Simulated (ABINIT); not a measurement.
The system is ScAs.

```
As Sc
1.0
     0.00000    2.73200    2.73200
     2.73200    0.00000    2.73200
     2.73200    2.73200    0.00000
As Sc
1 1
Direct
  0.50000 0.50000 0.50000
  0.00000 0.00000 0.00000
```

Base run:

```yaml
Program: ABINIT 10.8.3 (patched build)
Functional: revPBE
Potentials_or_basis: JTH PAW PBE v2.0
Cutoff: 408 eV
k_mesh: 8 × 8 × 8
Occupations: fermi-dirac, width 0.05 eV
Spin: spin-orbit coupling, no magnetisation
```

Its results: band gap on the k mesh none (metal or under the smearing width); pressure 2.7 GPa.

Q: The run is repeated on the same cell with these changes: functional from revPBE to WC. What comes out?

A: Band gap on the k mesh none (metal or under the smearing width); pressure -2.3 GPa.

WC binds more tightly than revPBE, so the same cell stands under less pressure.

Caveats: the PAW data sets were made with another functional, which shifts forces and pressure a little.

Two timed runs behind this (inputs of 2 atoms) took 6.1 min of wall time each, on one thread of Intel Xeon Platinum 8259CL (Skylake/Cascade Lake). The hosts were shared, so the times are rough.
